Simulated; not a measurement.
## Al$_{2}$O$_{3}$ (Pnnm), frozen normal mode

The calculation used DFT LDA, scalar-relativistic, plane waves, PAW. The runs took a 420 eV cutoff, a Γ-centred 6×4×8 mesh and Gaussian smearing (0.05 eV). No spin polarisation. Energies are free energies at this smearing, counted from the undisturbed cell; pressure is positive in compression.

Zero of the scan (relaxed at this level; this form isn't the usual structure):

```
Al O
1.0
     4.59259    0.00000    0.00000
     0.00000    9.57312    0.00000
     0.00000    0.00000    2.97459
Al O
4 6
Direct
  0.41388 0.33100 0.50000
  0.58612 0.66900 0.50000
  0.91388 0.16900 0.00000
  0.08612 0.83100 0.00000
  0.73156 0.22269 0.50000
  0.00000 0.00000 0.00000
  0.76844 0.72269 0.00000
  0.23156 0.27731 0.00000
  0.26844 0.77731 0.50000
  0.50000 0.50000 0.50000
```

A zone-centre mode of this cell is frozen in: each atom moves by x times its row below, so x is the largest displacement.
```
atom ux uy uz
 Al1   0.317   0.510  0.000
 Al2   0.317   0.510  0.000
 Al3   0.317  -0.510  0.000
 Al4   0.317  -0.510  0.000
  O5  -0.210  -0.611  0.000
  O6  -0.651  -0.759  0.000
  O7  -0.210   0.611  0.000
  O8  -0.210   0.611  0.000
  O9  -0.210  -0.611  0.000
 O10  -0.651   0.759  0.000
```

| x (Å) | ΔE (meV/cell) | force along the mode (eV/Å) | pressure (GPa) | gap on the mesh (eV) |
| --- | --- | --- | --- | --- |
| -0.3000 | 1631.5 | 11.21 | -1.2 | 2.86 |
| -0.1500 | 398.8 | 5.36 | -0.4 | 3.31 |
| 0.0000 | 0.0 | 0.00 | 0.0 | 3.47 |
| 0.0375 | 24.8 | -1.32 | -0.1 | 3.46 |
| 0.0750 | 99.2 | -2.65 | -0.1 | 3.43 |
| 0.1125 | 223.6 | -3.99 | -0.2 | 3.38 |
| 0.1875 | 625.7 | -6.75 | -0.6 | 3.22 |
| 0.2250 | 905.6 | -8.19 | -0.8 | 3.12 |
| 0.2625 | 1240.2 | -9.67 | -1.0 | 3.00 |

By symmetry 0.3000 repeats -0.3000, -0.2250 repeats 0.2250, 0.1500 repeats -0.1500, -0.0750 repeats 0.0750 in energy, with the opposite slope along the path.

Run times: 9 of the runs behind this (LDA single point; inputs of 10 atoms) needed 2 to 4.2 s of wall time each (median 3.2 s), on 2 threads of AMD EPYC 9R45 (Zen 5). Launch command: `dft run input.yaml --threads 2 --pin off --max-ram 5120MiB --backend cpu --events-out ev --progress --plain --runs-dir out`. The hosts were shared with other jobs. The program was a development build.
